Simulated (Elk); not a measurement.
Set up this calculation in Elk 11.2.3 (patched build), as the native input.

```yaml
Task: band structure
Functional: PBEsol
Potentials_or_basis: APW+lo
rgkmax: 8
k_mesh: 11 × 11 × 11
Occupations: fermi-dirac, width 0.05 eV
Spin: no spin polarisation
Band_path: G-H-N-G-P-H
tasks: "[0, 21]"
Muffin-tin_radii: Ti 2.4 bohr
gmaxvr: 14
lmaxapw: 9
lmaxo: 8
nrmtscf: 1.5
nempty: 8
epspot: 1e-06
epsengy: 1e-05
maxscl: 120
tforce: yes
```

Crystal: Ti.

```
Ti
1.0
    -1.64100    1.64100    1.64100
     1.64100   -1.64100    1.64100
     1.64100    1.64100   -1.64100
Ti
1
Direct
  0.00000 0.00000 0.00000
```

This isn't the form of Ti at room conditions, which is hcp.

The input as run:

elk.in

```
tasks
  0
  21

xctype
  22

rgkmax
  8.0

gmaxvr
  14.0

lmaxapw
  9

lmaxo
  8

nrmtscf
  1.5

nempty
  8

epspot
  1e-06

epsengy
  1e-05

maxscl
  120

stype
  3

swidth
  0.001837466

tforce
  .true.

plot1d
  6 80
  0.0 0.0 0.0
  0.5 -0.5 0.5
  0.0 0.0 0.5
  0.0 0.0 0.0
  0.25 0.25 0.25
  0.5 -0.5 0.5

sppath
  './'

avec
  -3.10104057051 3.10104057051 3.10104057051
  3.10104057051 -3.10104057051 3.10104057051
  3.10104057051 3.10104057051 -3.10104057051

atoms
  1
  'Ti.in'
  1
  0.0000000000 0.0000000000 0.0000000000   0.000 0.000 0.000

ngridk
  11 11 11
```

Ti.in

```
 'Ti'                                       : spsymb
 'titanium'                                 : spname
  -22.0000                                  : spzn
   87256.20317                              : spmass
  0.426401E-06    2.4000    49.1981    500    : rminsp, rmt, rmaxsp, nrmt
   9                                        : nstsp
   1   0   1   2.00000  T                   : nsp, lsp, ksp, occsp, spcore
   2   0   1   2.00000  T
   2   1   1   2.00000  T
   2   1   2   4.00000  T
   3   0   1   2.00000  F
   3   1   1   2.00000  F
   3   1   2   4.00000  F
   3   2   2   2.00000  F
   4   0   1   2.00000  F
   1                                        : apword
    0.1500   0  F                           : apwe0, apwdm, apwve
   0                                        : nlx
   5                                        : nlorb
   0   2                                    : lorbl, lorbord
    0.1500   0  F                           : lorbe0, lorbdm, lorbve
    0.1500   1  F
   1   2                                    : lorbl, lorbord
    0.1500   0  F                           : lorbe0, lorbdm, lorbve
    0.1500   1  F
   2   2                                    : lorbl, lorbord
    0.1500   0  F                           : lorbe0, lorbdm, lorbve
    0.1500   1  F
   0   2                                    : lorbl, lorbord
    0.1500   0  F                           : lorbe0, lorbdm, lorbve
   -2.2872   0  T
   1   2                                    : lorbl, lorbord
    0.1500   0  F                           : lorbe0, lorbdm, lorbve
   -1.4164   0  T
```

Potentials or basis: APW+lo.

The run is started by

```console
$ OMP_NUM_THREADS=2 elk
```

It gave:

The band gap along the path is none (metal or under the smearing width) and the density of states at the Fermi level is 2.90 states/eV per cell.

Run time: 6.4 s on 2 threads of Arm Neoverse V1, on a shared host, peak memory 0.09 GiB.
